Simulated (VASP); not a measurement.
Runs of VASP 6.6.1 on CdO. Symmetry: P6_3mc, No. 186, hexagonal system. Conventional cell: a = 3.644 Å, b = 3.644 Å, c = 5.728 Å, α = 90.00°, β = 90.00°, γ = 120.00°. Cd (site symmetry 3m) has 4 O at 2.20 to 2.22 Å as nearest neighbours. O (site symmetry 3m) has 4 Cd at 2.20 to 2.22 Å as nearest neighbours. Measurements of this composition are mostly on another form, of space group No. 225.

| task | level | cell | cutoff (eV) | gap on the mesh (eV) | pressure (GPa) | relaxed volume (Å³/atom) | largest force (eV/Å) |
| --- | --- | --- | --- | --- | --- | --- | --- |
| relaxation of cell and atoms | BLYP | relaxed | 600 | none | 0.0 | (a) | - |
| band structure | BLYP | as given | 520 | - | 7.5 | - | 0.01 |
| relaxation of cell and atoms | RPBE | relaxed | 600 | none | 0.0 | 17.71 | 0.02 |
| band structure | PW91 | as given | 520 | - | 3.5 | - | 0.01 |

Alike in all rows: potentials or basis VASP PAW PBE potentials, release 64 (Cd, O); no spin polarisation; k mesh 8 × 8 × 5; smearing fermi-dirac 0.05 eV.

Estimate the missing entries.

(a) 17.73.

Caveats: the PAW data sets were made with another functional, which shifts forces and pressure a little.

A k mesh can miss the band edges, and the runs leave out spin-orbit coupling on Cd.

A gap of «none» marks a metal or a gap under the smearing width.

Wall time of the runs with 4 atoms in the input: PW91 band structure, 80 s; BLYP band structure, 1.8 min; RPBE cell relaxation, 2.5 min; BLYP cell relaxation, 9.3 min. They ran on one MPI rank of Intel Xeon Platinum 8488C (Sapphire Rapids). Launch command: `mpirun -np 1 vasp_std > vasp.out`. The times give a sense of scale, and aren't a controlled comparison. The hosts were shared with other jobs.
